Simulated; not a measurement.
## HCl: clamped-ion strain scan

The calculation used an electronic-structure code, DFT r2SCAN, scalar-relativistic, plane waves, PAW. Settings: plane waves to 500 eV, k-mesh 8×8×8 (Γ-centred), Gaussian smearing 0.05 eV. No spin polarisation. Energies are free energies at this smearing, counted from the undisturbed cell; pressure is positive in compression.

Zero of the scan (as given, not relaxed at this level; it stands at -0.2 GPa, and it needn't be the usual structure):

```
H Cl
1.0
    -2.12537    2.87418    2.17190
     2.12537   -2.87418    2.17190
     2.12537    2.87418   -2.17190
H Cl
1 1
Direct
  0.68652 0.68652 0.00000
  0.98148 0.98148 0.00000
```

The cell holds molecules and no dispersion correction was added, so their binding is poorly described.

The cell is strained by ε times the Voigt pattern (0, 1, 0, 0, 0, 0) (xx, yy, zz, yz, xz, xy; engineering shear) with fractional coordinates fixed.

ε, ΔE (meV/atom) and a bar:
```
  -0.1500      -12.0
  -0.0750       -6.5 ########
   0.0000        0.0 #################
   0.0375        3.3 #####################
   0.1125        9.8 ##############################
```

Timing: 5 of the runs behind this (r2SCAN single point; inputs of 2 atoms) took 7 to 14 s of wall time each (median 9.8 s), on one thread (processor not recorded). The program was a development build.
